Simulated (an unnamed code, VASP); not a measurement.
This is a calculation of HgTe (Coloradoite) for VASP 6.6.1.

INCAR

```
PREC     = Accurate       # precision mode
ENCUT    = 680            # plane-wave cutoff, eV
EDIFF    = 1E-7           # SCF threshold, eV
ISMEAR   = -1             # smearing method
SIGMA    = 0.05           # smearing width, eV
LREAL    = False          # projectors in reciprocal space
LASPH    = True           # aspherical terms in the spheres
NELM     = 80             # most SCF steps
ALGO     = Normal         # electronic algorithm
ISIF     = 3              # what is computed and relaxed
LWAVE    = False          # write WAVECAR
LCHARG   = False          # write CHGCAR
GGA      = PE             # functional
IBRION   = 2              # ionic algorithm
NSW      = 40             # ionic steps
EDIFFG   = -0.005         # ionic threshold
```

File KPOINTS:

```
Automatic mesh
0
Gamma
  7 7 7
```

File POSCAR:

```
HgTe
1.0
    0.0000000000      3.2145000000      3.2145000000
    3.2145000000      0.0000000000      3.2145000000
    3.2145000000      3.2145000000      0.0000000000
Hg Te
1 1
Direct
    0.0000000000      0.0000000000      0.0000000000
    0.7500000000      0.7500000000      0.7500000000
```

Potentials or basis: VASP PAW PBE potentials, release 64 (Hg_sv_GW, Te_GW).

Launch:

```sh
$ cat potpaw_PBE.64/Hg_sv_GW/POTCAR potpaw_PBE.64/Te_GW/POTCAR > POTCAR
$ mpirun -np 1 vasp_std > vasp.out
```

Translate it to the unnamed code. Potentials there: unnamed-code PAW.

As run (the cutoff follows the program's own potentials):

input.yaml

```yaml
crystal:
  lattice:
    - [0.0, 3.2145, 3.2145]
    - [3.2145, 0.0, 3.2145]
    - [3.2145, 3.2145, 0.0]
  atoms:
    - { symbol: Hg, position: [0.0, 0.0, 0.0] }
    - { symbol: Te, position: [0.75, 0.75, 0.75] }
hamiltonian:
  xc: pbe
  pseudopotentials: { kind: paw }
kpoints:
  mp_grid: { grid: [7, 7, 7] }
scf:
  occupations: { method: fermi_dirac, width: 0.05 }
output:
  forces: true
  stress: true
relax:
  f_tol: 0.01
  max_steps: 40
  cell: { stress_tol: 0.05 }
```

Potentials or basis: unnamed-code PAW.

The run is started by

```sh
$ dft run input.yaml --threads 2 --pin off --max-ram 5632MiB --backend cpu --events-out ev --progress --plain --runs-dir out
```

Both were run:

|  | VASP | unnamed code | unnamed code less VASP |
| --- | --- | --- | --- |
| relaxed volume (Å³/atom) | 36.67 | 36.79 | +0.117 |
| relaxed cell length with the largest relative difference (Å) | 4.698 | 4.703 | +0.0050 |
| energy change over the relaxation (meV/atom) | -43 | -46 | -2.9 |

The two sets of potentials don't hold the same shells in valence.

Caveats: the volume moved by +10 % from the deposited cell, more than functionals usually miss (VASP); the plane-wave basis is chosen anew once the cell has moved, so the energies of steps on either side of that aren't comparable (unnamed code); the volume moved by +11 % from the deposited cell, more than functionals usually miss (unnamed code). PBE usually gives volumes a little too large and moduli too small. Zero-point motion and thermal expansion aren't in these numbers.

Time and hardware:

- unnamed code: 16 s of wall time on 2 threads of an Intel Xeon at 2.5 GHz (Skylake/Cascade Lake), started by `dft run input.yaml --threads 2 --pin off --max-ram 5632MiB --backend cpu --events-out ev --progress --plain --runs-dir out`.

Each time is that of a single run on a shared host, so it is rough. The unnamed code's time covers its whole relaxation, of 5 steps. The unnamed code was a development build.
